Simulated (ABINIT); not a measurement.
# BaAs2Ru2 (I4/mmm) in ABINIT: a series of runs

The runs below take BaAs2Ru2 through single point, with PBE, PBEsol.

All numbers are computed with ABINIT 10.8.3 (patched build); they aren't measurements. Logs are shortened: lines on timing, memory, paths and dates and some standing lists are left out, and cuts for length are marked. The log counts tension as positive stress, the text compression.

## Step 1: The crystal as given

Symmetry: I4/mmm, No. 139, tetragonal system. The conventional cell has a = 4.171 Å, b = 4.171 Å, c = 12.425 Å, α = 90.00°, β = 90.00°, γ = 90.00°. Ba (site symmetry 4/mmm) has 8 As at 3.50 Å and 8 Ru at 3.74 Å as nearest neighbours. Ru (site symmetry -4m2) is surrounded by 4 As at 2.42 Å. As (site symmetry 4mm) has 4 Ru at 2.42 Å as nearest neighbours.

The cell is a database's computed one.

## Step 2: Single point, PBE

Input file run.abi:

```
# Pseudopotentials
pp_dirpath "./"
pseudos "Ba.GGA_PBE-JTH.xml, Ru.GGA_PBE-JTH.xml, As.GGA_PBE-JTH.xml"

# Structure
acell 3*1.0 Angstrom
rprim
    -2.0856048413     2.0856048413     6.2124597899
     2.0856048413    -2.0856048413     6.2124597899
     2.0856048413     2.0856048413    -6.2124597899
ntypat 3
znucl 56 44 33
natom 5
typat 1 2 2 3 3
xred
     0.0000000000     0.0000000000     0.0000000000
     0.2500000000     0.7500000000     0.5000000000
     0.7500000000     0.2500000000     0.5000000000
     0.3486327400     0.3486327400     0.0000000000
     0.6513672600     0.6513672600     0.0000000000

# Plane-wave basis
ecut 15.0
pawecutdg 30.0

# k points
kptopt 1
ngkpt 7 7 7
nshiftk 1
shiftk 0.0 0.0 0.0

# Exchange and correlation
ixc 11

# Bands and occupations
nband 44
occopt 3
tsmear 0.05 eV

# SCF cycle
nstep 100
tolvrs 1.0e-9

# Output
iomode 3
prtwf 0
prtden 0
prteig 0
prtebands 0
enunit 1
```

Potentials or basis: JTH PAW PBE v2.0.

Launch:

```bash
$ abinit run.abi > log 2>&1
```

run.abo:

```text
.Version 10.8.3 of ABINIT
 Symmetries : space group I4/m m m (#139); Bravais tI (body-center tetrag.)
================================================================================
 Values of the parameters that define the memory need of the present run
     intxc =       0    ionmov =       0      iscf =      17    lmnmax =      18
     lnmax =       6     mgfft =      48  mpssoang =       3    mqgrid =    3001
     natom =       5  nloc_mem =       2    nspden =       1   nspinor =       1
    nsppol =       1      nsym =      16    n1xccc =       1    ntypat =       3
    occopt =       3   xclevel =       2
       mpw =        2040          nfft =      110592          nkpt =          40
 PAW method is used; the additional fine FFT grid is defined by:
   mgfftf=        72    nfftf =    373248
================================================================================
================================================================================

--------------------------------------------------------------------------------
------------- Echo of variables that govern the present computation ------------
--------------------------------------------------------------------------------
 -outvars: echo values of preprocessed input variables --------
            acell      1.8897261259E+00  1.8897261259E+00  1.8897261259E+00 Bohr
              amu      1.37327000E+02  1.01070000E+02  7.49215900E+01
             ecut      1.50000000E+01 Hartree
           enunit           1
              ixc          11
         kptrlatt        7    0    0      0    7    0      0    0    7
          kptrlen      5.51771074E+01
            natom           5
            nband          44
            ngfft          48      48      48
          ngfftdg          72      72      72
             nkpt          40
            nstep         100
             nsym          16
           ntypat           3
           occopt           3
        pawecutdg      3.00000000E+01 Hartree
         pawxcdev           0
           prtden           0
        prtebands           0
           prteig           0
            prtwf           0
            rprim     -2.0856048413E+00  2.0856048413E+00  6.2124597899E+00
                       2.0856048413E+00 -2.0856048413E+00  6.2124597899E+00
                       2.0856048413E+00  2.0856048413E+00 -6.2124597899E+00
          spgroup         139
           tolvrs      1.00000000E-09
           tsmear      1.83746611E-03 Hartree
            typat      1  2  2  3  3
           useylm           1
           xangst      0.0000000000E+00  0.0000000000E+00  0.0000000000E+00
                       2.0856048413E+00  1.2095418244E-16  3.1062298949E+00
                       1.7266188965E-18  2.0856048413E+00  3.1062298949E+00
                      -3.6043779154E-19 -1.2931143018E-21  4.3317337574E+00
                       3.4716463001E-16 -3.4784046920E-16  8.0931858224E+00
            xcart      0.0000000000E+00  0.0000000000E+00  0.0000000000E+00
[... 196 lines left out ...]
 frms,max,avg= 1.2912072E-01 3.5361165E-01   0.000E+00  0.000E+00  0.000E+00 e/A
 length scales=  1.889726125908  1.889726125908  1.889726125908 bohr
              =  1.000000000000  1.000000000000  1.000000000000 angstroms
 Fermi (or HOMO) energy (eV) =   7.39143   Average Vxc (eV)= -10.54374
 Eigenvalues (   eV  ) for nkpt=  40  k points:
 kpt#   1, nband= 44, wtk=  0.00292, kpt=  0.0000  0.0000  0.0000 (reduced coord)
 -64.86944  -64.83141  -35.09882  -35.09882  -34.88653  -34.88653  -34.80851  -34.75959
 -28.17882  -28.17251  -28.17251  -28.16939  -28.16847  -28.16847  -28.16633  -28.16521
 -28.16446  -28.16183  -20.76408   -6.10384   -5.86261   -5.86261   -4.86342   -3.55539
   1.95544    2.99811    2.99811    3.13741    3.66790    4.46335    4.46335    6.32171
   6.45543    7.19167    7.34282    7.34282    7.85037    8.58184    9.64829   10.61989
  10.61989   11.01094   11.69418   12.15935
 prteigrs : prtvol=0 or 1, do not print more k-points.

--- !EnergyTerms
iteration_state     : {dtset: 1, }
comment             : Components of total free energy in Hartree
kinetic             :  4.04659987387236E+01
hartree             :  1.51472777841136E+02
xc                  : -2.17228408522137E+01
Ewald energy        : -2.44945192009244E+02
psp_core            :  1.70639385521267E+01
local_psp           : -3.97639384693232E+02
PAW spherical_terms :  1.02263959997055E+01
internal            : -4.45078306422998E+02
'-kT*entropy'       : -4.73644826114197E-04
total_energy        : -4.45078780067824E+02
total_energy_eV     : -1.21112105943156E+04
...

--- !EnergyTermsDC
iteration_state     : {dtset: 1, }
comment             : '"Double-counting" decomposition of free energy'
band_energy         : -4.49699864512218E+01
Ewald energy        : -2.44945192009244E+02
psp_core            :  1.70639385521267E+01
xc_dc               : -1.49203413690854E+02
PAW spherical_terms : -2.30236550087167E+01
internal            : -4.45078308607910E+02
'-kT*entropy'       : -4.73644826114197E-04
total_energy_dc     : -4.45078782252736E+02
total_energy_dc_eV  : -1.21112106537701E+04
...

--- !EnergyTermsWithPAWCore
iteration_state     : {dtset: 1, }
comment             : 'Components of total free energy, including PAW core contributions'
Total energy        : -2.17198950705729E+04
Total energy DC     : -2.17198950727578E+04
Total energy (eV)   : -5.91028453987538E+05
Total energy DC (eV): -5.91028454046993E+05
...

 Cartesian components of stress tensor (hartree/bohr^3)
  sigma(1 1)= -7.29424707E-05  sigma(3 2)=  0.00000000E+00
  sigma(2 2)= -7.29424707E-05  sigma(3 1)=  0.00000000E+00
  sigma(3 3)= -3.99454893E-05  sigma(2 1)=  0.00000000E+00

-Cartesian components of stress tensor (GPa)         [Pressure=  1.8224E+00 GPa]
- sigma(1 1)= -2.14604158E+00  sigma(3 2)=  0.00000000E+00
- sigma(2 2)= -2.14604158E+00  sigma(3 1)=  0.00000000E+00
- sigma(3 3)= -1.17523687E+00  sigma(2 1)=  0.00000000E+00

== END DATASET(S) ==============================================================
================================================================================

 -outvars: echo values of variables after computation  --------
            acell      1.8897261259E+00  1.8897261259E+00  1.8897261259E+00 Bohr
           etotal     -4.4507878225E+02
            fcart      5.0039511815E-31 -3.4694469520E-19 -1.7347234760E-19
                      -3.0023059016E-31 -3.4694469519E-19 -1.7347234760E-19
                      -1.2009345120E-30 -3.4694469520E-19 -1.7347234760E-19
                      -8.4080597678E-19  4.0164197560E-18  6.8766517130E-03
                       8.4080597678E-19 -2.9755856704E-18 -6.8766517130E-03
            rprim     -2.0856048413E+00  2.0856048413E+00  6.2124597899E+00
                       2.0856048413E+00 -2.0856048413E+00  6.2124597899E+00
                       2.0856048413E+00  2.0856048413E+00 -6.2124597899E+00
           strten     -7.2942470744E-05 -7.2942470744E-05 -3.9945489266E-05
                       0.0000000000E+00  0.0000000000E+00  0.0000000000E+00
           xangst      0.0000000000E+00  0.0000000000E+00  0.0000000000E+00
                       2.0856048413E+00  1.2095418244E-16  3.1062298949E+00
                       1.7266188965E-18  2.0856048413E+00  3.1062298949E+00
                      -3.6043779154E-19 -1.2931143018E-21  4.3317337574E+00
                       3.4716463001E-16 -3.4784046920E-16  8.0931858224E+00
             xred      0.0000000000E+00  0.0000000000E+00  0.0000000000E+00
                       2.5000000000E-01  7.5000000000E-01  5.0000000000E-01
                       7.5000000000E-01  2.5000000000E-01  5.0000000000E-01
                       3.4863274000E-01  3.4863274000E-01 -8.6720863578E-20
                       6.5136726000E-01  6.5136726000E-01 -1.6202474642E-19
 Calculation completed.
```

Run time: 5.8 min. Hardware: 1 thread of Arm Neoverse V2, shared host; peak memory 0.31 GiB.

Results:

```
Free energy                                           : -12111.2107 eV
Pressure                                              : 1.8 GPa
Largest force                                         : 0.354 eV/Å
Band gap on the k mesh                                : none (metal or under the smearing width)
Valence electrons inside the program's atomic spheres : Ba 6.50; Ru 13.81; As 12.75
```

Forces on the atoms (eV/Å):
```
Ba   0.000  0.000  0.000
Ru   0.000  0.000  0.000
Ru   0.000  0.000  0.000
As   0.000  0.000  0.354
As   0.000  0.000 -0.354
```

Stress tensor (GPa, compression positive):
```
2.15 0.00 0.00
0.00 2.15 0.00
0.00 0.00 1.18
```

Levels at points of the mesh, in eV from the Fermi level:
```
           k point  band 33  band 34  band 35  band 36  band 37  band 38  band 39  band 40
(0.00, 0.00, 0.00)    -0.94    -0.20    -0.05    -0.05     0.46     1.19     2.26     3.23
```

Caveat: this set's barium file shifts pressures by 1.5 GPa and gaps by 0.1 eV against other sets.

## Step 3: Single point, PBEsol

Edit run.abi of step 2 so:

```diff
@@ -5,7 +5,7 @@
 # Structure
-acell 3*1.0 Angstrom
+acell 12.9957870786 12.9957870786 12.9957870786
 rprim
-    -2.0856048413     2.0856048413     6.2124597899
-     2.0856048413    -2.0856048413     6.2124597899
-     2.0856048413     2.0856048413    -6.2124597899
+    -0.3032692003     0.3032692003     0.9033579492
+     0.3032692003    -0.3032692003     0.9033579492
+     0.3032692003     0.3032692003    -0.9033579492
 ntypat 3
@@ -32,3 +32,3 @@
 # Exchange and correlation
-ixc 11
+ixc -116133
 
@@ -37,3 +37,3 @@
 occopt 3
-tsmear 0.05 eV
+tsmear 0.00183747
 
@@ -49,2 +49,2 @@
 prtebands 0
-enunit 1
+enunit 2
```

Potentials or basis: JTH PAW PBE v2.0.

Launch:

```bash
$ abinit run.abi > log 2>&1
```

Wall time 5.7 min (1 thread of Arm Neoverse V2, shared host); peak memory 0.31 GiB.

Results (log left out):

```
Free energy                                           : -12109.6561 eV
Pressure                                              : -2.6 GPa
Largest force                                         : 0.036 eV/Å
Band gap on the k mesh                                : none (metal or under the smearing width)
Valence electrons inside the program's atomic spheres : Ba 6.49; Ru 13.80; As 12.74
```

Forces in eV/Å, atoms in the order of the input:
```
Ba   0.000  0.000  0.000
Ru   0.000  0.000  0.000
Ru   0.000  0.000  0.000
As   0.000  0.000  0.036
As   0.000  0.000 -0.036
```

Levels at points of the mesh, in eV from the Fermi level:
```
           k point  band 32  band 33  band 34  band 35  band 36  band 37  band 38  band 39  band 40  band 41
(0.00, 0.00, 0.00)    -1.07    -0.94    -0.19    -0.05    -0.05     0.42     1.19     2.18     3.24     3.24
```

Caveat: this set's barium file shifts pressures by 1.5 GPa and gaps by 0.1 eV against other sets; the PAW data sets were made with another functional, which shifts forces and pressure a little.
